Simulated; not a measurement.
**Notes on ZrB12**

```xyz
13
Lattice="0.0000 3.6545 3.6545 3.6545 0.0000 3.6545 3.6545 3.6545 0.0000" Properties=species:S:1:pos:R:3 pbc="T T T"
Zr    0.0000    0.0000    0.0000
B     3.6545    4.8957    4.8957
B     2.4133    3.6545    4.8957
B     3.6545    2.4133    4.8957
B     4.8957    3.6545    4.8957
B     3.6545    2.4133    2.4133
B     2.4133    3.6545    2.4133
B     3.6545    4.8957    2.4133
B     4.8957    3.6545    2.4133
B     4.8957    2.4133    3.6545
B     4.8957    4.8957    3.6545
B     2.4133    2.4133    3.6545
B     2.4133    4.8957    3.6545
```

The numbers come from plane-wave PAW DFT: r2SCAN, no spin polarisation, 500 eV, 6×6×6 Γ-centred k points, methfessel-paxton occupations (width 0.0185 eV). Nothing was relaxed.

Charges: Bader charges in e: Zr +2.00, B -0.17. In the mean Zr gives up most and B takes most.
Forces: The largest is on B2 (and as large on other atoms): 0.13 eV/Å, components (0.00, -0.09, -0.09). It makes 180° with the line to a nearest neighbour, B6 at 1.66 Å, pointing away from it.
Formation energy: -0.22 eV an atom against the elements' usual phases (free molecules for gases, crystals otherwise, with no correction for O₂ or N₂), so it is bound against them; other compounds may still compete. Relaxing would lower it.
Electronic structure: It is a metal, with about 1.4 states/eV a cell as the mean within 0.25 eV of the Fermi level, mostly B p (67 %) and Zr d (28 %).
Stress: The pressure is 8.6 GPa (compression positive), so with the atoms held at these fractions the cell would first expand.

Origin: a database entry at a rescaled volume.

Timing: the run behind this (13 atoms in its input) took 89 s of wall time on one thread (processor not recorded). The program was a development build.
